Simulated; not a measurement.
# Na: the effect of target pressure

Crystal: Na.

```
Na
1.0
     3.70038    0.00000    0.00000
    -1.85019    3.20463    0.00000
     0.00000    0.00000   12.53732
Na
4
Direct
  0.66667 0.33333 0.75000
  0.00000 0.00000 0.50000
  0.33333 0.66667 0.25000
  0.00000 0.00000 0.00000
```

This isn't the form of Na at room conditions, which is bcc.

Alike in all runs:

| Property | Result |
| --- | --- |
| Program | unnamed code |
| Task | relaxation of cell and atoms |
| Functional | PBEsol |
| Potentials or basis | built-in PAW |
| Cutoff | 420 eV (not typed: the program's choice for these potentials) |
| k mesh | 8 × 8 × 3 |
| Occupations | fermi-dirac, width 0.05 eV |
| Spin | no spin polarisation |

Each run relaxes the cell or the atoms first.

Task: One run gave: relaxed volume 30.30 Å³/atom. Which target pressure did it use?
A. 0 GPa
B. 30 GPa
C. 2 GPa
D. 10 GPa
E. 5 GPa

Result: C.

| target pressure | relaxed volume (Å³/atom) |
| --- | --- |
| 0 GPa | 36.36 |
| 2 GPa | 30.30 |
| 5 GPa | 25.88 |
| 10 GPa | 22.02 |
| 20 GPa | 18.12 |
| 30 GPa | 15.99 |

Caveats: the plane-wave basis is chosen anew once the cell has moved, so the energies of steps on either side of that aren't comparable; the PAW data sets come from PBE, with cores solved anew for the run's functional, which leaves a small shift of forces and pressure; the volume moved by over 15 % (some runs).

Run times: 6 timed runs behind this (PBEsol cell relaxation; inputs of 4 atoms) needed 7.1 to 15 s of wall time each (median 9.1 s), on 2 threads of Arm Neoverse V2. Launch command: `dft run input.yaml --threads 2 --pin off --max-ram 5632MiB --backend cpu --events-out ev --progress --plain --runs-dir out`. The hosts were shared with other jobs. The program was a development build.
